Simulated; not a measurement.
# BP: the cost of one run

The runs shown are made with an electronic-structure code. Linear response, PAW datasets, plane waves. Computed at 0 K without zero-point motion; spin polarisation is off.

## (1) The system as given

The cell was relaxed beforehand with PBEsol.

Space group P6_3mc (No. 186), hexagonal; a = 3.180 Å, c = 5.274 Å in the conventional setting, 11.54 Å³ an atom. B has 4 P at 1.95–1.97 Å; P has 4 B at 1.95–1.97 Å.

Coordinates:

```cif
data_structure
_symmetry_space_group_name_H-M 'P6_3mc'
_symmetry_Int_Tables_number 186
_cell_length_a 3.1795
_cell_length_b 3.1795
_cell_length_c 5.2743
_cell_angle_alpha 90.000
_cell_angle_beta 90.000
_cell_angle_gamma 120.000
_cell_volume 46.18
loop_
_atom_site_label
_atom_site_type_symbol
_atom_site_symmetry_multiplicity
_atom_site_Wyckoff_symbol
_atom_site_fract_x
_atom_site_fract_y
_atom_site_fract_z
_atom_site_occupancy
B1 B 2 b 0.66667 0.33333 0.50044 1
P1 P 2 b 0.66667 0.33333 0.87456 1
```

## (2) Zone-centre modes, PBEsol

File input.yaml:

```yaml
crystal:
  lattice:
    - [3.1795182172, 0.0, 0.0]
    - [-1.5897591086, 2.7535435479, 0.0]
    - [0.0, 0.0, 5.2743394509]
  atoms:
    - { symbol: B, position: [0.6666666667, 0.3333333333, 0.5004412264] }
    - { symbol: B, position: [0.3333333333, 0.6666666667, 0.0004412264] }
    - { symbol: P, position: [0.6666666667, 0.3333333333, 0.8745587736] }
    - { symbol: P, position: [0.3333333333, 0.6666666667, 0.3745587736] }
kpoints:
  mp_grid: { grid: [9, 9, 4] }
hamiltonian:
  xc: pbesol
scf:
  occupations: { method: fixed }
phonons:
  method: dfpt
  dielectric: true
  qpoints: [[0, 0, 0]]
  rigid_motions: translations
```

Launch:

```bash
$ dft run input.yaml --threads 2 --pin off --max-ram 2211MiB --backend cpu --events-out ev --progress --plain --runs-dir out
```

What time and memory should one allow on 2 threads of Arm Neoverse N1, shared host?

About 63 s, with a peak of 0.61 GiB.
